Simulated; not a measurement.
Ti2Ga: computed properties

Level of theory: DFT PBE, scalar-relativistic, plane waves, PAW.

Cutoff 420 eV; k points 9×9×8 on the computed 6-atom cell (Γ-centred); Gaussian smearing, width 0.10 eV; no spin polarisation.

The structure is relaxed at this level of theory with its symmetry kept. Whether it is the stable form of this composition wasn't checked.

```cif
data_structure
_symmetry_space_group_name_H-M 'P6_3/mmc'
_symmetry_Int_Tables_number 194
_cell_length_a 4.5299
_cell_length_b 4.5299
_cell_length_c 5.4702
_cell_angle_alpha 90.000
_cell_angle_beta 90.000
_cell_angle_gamma 120.000
_cell_volume 97.21
loop_
_atom_site_label
_atom_site_type_symbol
_atom_site_symmetry_multiplicity
_atom_site_Wyckoff_symbol
_atom_site_fract_x
_atom_site_fract_y
_atom_site_fract_z
_atom_site_occupancy
Ti1 Ti 2 d 0.33333 0.66667 0.75000 1
Ti2 Ti 2 a 0.00000 0.00000 0.00000 1
Ga1 Ga 2 c 0.33333 0.66667 0.25000 1
```

| Quantity | Value |
| --- | --- |
| Space group | P6_3/mmc (No. 194) |
| Volume per atom | 16.20 Å³ |
| Formation energy from the elements' standard states (uncorrected) | -0.403 eV/atom |
| Kohn–Sham band gap | none (metal) |
| Density of states at the Fermi level | 7.18 states/eV per cell |
| Löwdin character within 0.5 eV of the Fermi level | Ti 3d 90 % |
| Bader charges (e) | Ti (2 in the cell) 0.81, Ti (2 in the cell) 0.67, Ga (2 in the cell) -1.48 |

Cost: 3 timed runs behind this (inputs of 2 to 6 atoms) took 5.6 to 99 s of wall time each, on 1 to 4 threads (processor not recorded). Of these: PBE single point, 99 s on one thread. The program was a development build.
